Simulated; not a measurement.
# VH2: straining the crystal, a shear that moves c along a

One table from this session's results is given with a row withheld; the runs are named, their logs left out.

Method: DFT PBE, scalar-relativistic, plane waves, PAW.

### Starting point

It takes space group Fm-3m (No. 225, cubic). Conventional cell: a = 4.271 Å, b = 4.271 Å, c = 4.271 Å, α = 90.00°, β = 90.00°, γ = 90.00°. V (site symmetry m-3m) is surrounded by 8 H at 1.85 Å. Around H (site symmetry -43m) lie 4 V at 1.85 Å.

Structure file:

```cif
data_structure
_symmetry_space_group_name_H-M 'Fm-3m'
_symmetry_Int_Tables_number 225
_cell_length_a 4.2710
_cell_length_b 4.2710
_cell_length_c 4.2710
_cell_angle_alpha 90.000
_cell_angle_beta 90.000
_cell_angle_gamma 90.000
_cell_volume 77.91
loop_
_atom_site_label
_atom_site_type_symbol
_atom_site_symmetry_multiplicity
_atom_site_Wyckoff_symbol
_atom_site_fract_x
_atom_site_fract_y
_atom_site_fract_z
_atom_site_occupancy
V1 V 4 a 0.00000 0.00000 0.00000 1
H1 H 8 c 0.25000 0.75000 0.75000 1
```

The structure comes from the Crystallography Open Database.

The first run:

(A quick probe on a coarse mesh, which set the mesh and smearing, is not shown.)

File input.yaml:

```yaml
crystal:
  lattice:
    - [0.0, 2.1355, 2.1355]
    - [2.1355, 0.0, 2.1355]
    - [2.1355, 2.1355, 0.0]
  atoms:
    - { symbol: V, position: [0.0, 0.0, 0.0] }
    - { symbol: H, position: [0.25, 0.25, 0.25] }
    - { symbol: H, position: [0.75, 0.75, 0.75] }
basis:
  ecutwfc: 420
kpoints:
  mp_grid: { grid: [16, 16, 16] }
hamiltonian:
  xc: pbe
scf:
  occupations: { method: gaussian, width: 0.1 }
output:
  forces: true
  stress: true
  eigenvalues: true
relax:
  adjacent_minimum: "off"
  f_tol: 0.005
  max_steps: 80
  cell: { stress_tol: 0.05 }
```

Among the steps run: Relaxing cell and atoms; The unstrained reference; The cell strained by +1.0 %; The cell strained by +2.0 %; Strain +3.0 %; At +4.0 %; Strain +6.0 %.

One of the session's tables, all rows but one given; the rest of the session is left out.

It belongs to the step «Energy and stress against strain (a metal throughout)». Lengths are those of the vectors of the cell that was run; stresses in GPa:

| strain (%) | ΔE (meV/atom) |
| --- | --- |
| +0.0 | 0.0 |
| +1.0 | 0.2 |
| +2.0 | ? |
| +3.0 | 1.6 |
| +4.0 | 2.9 |
| +6.0 | 6.5 |

Estimate the missing values for strain (%) = +2.0.

Worked estimate for «ΔE (meV/atom)». A straight line through the neighbours (1.0, 0.2) and (3.0, 1.6) gives 0.2 + (1.6 − 0.2) × (2.0 − 1.0) / (3.0 − 1.0) = 0.9; a parabola fitted to 4 rows on both sides gives 0.7.

**Answer.** ΔE (meV/atom): 0.7. In «ΔE (meV/atom)» the line misses by +0.2 and the parabola by 0.0.

ΔE is over the unstrained cell. Stress in GPa, positive in compression, on the Cartesian axes of the input. 

To keep in mind: Warnings in the runs' records: stress scf threshold loose, seeded moment not kept.

Wall time of the runs: PBE cell relaxation (3 atoms), 1.7 s on 4 threads; PBE single point (2 runs, 3 to 6 atoms), 0.56 to 5.2 s each on 1 to 4 threads; PBE relaxation (5 runs, 6 atoms), 24 to 36 s each on one thread. They ran on AMD EPYC 9R45 (Zen 5), where recorded. This isn't a like-for-like benchmark. Some hosts were shared, and the program was a development build.
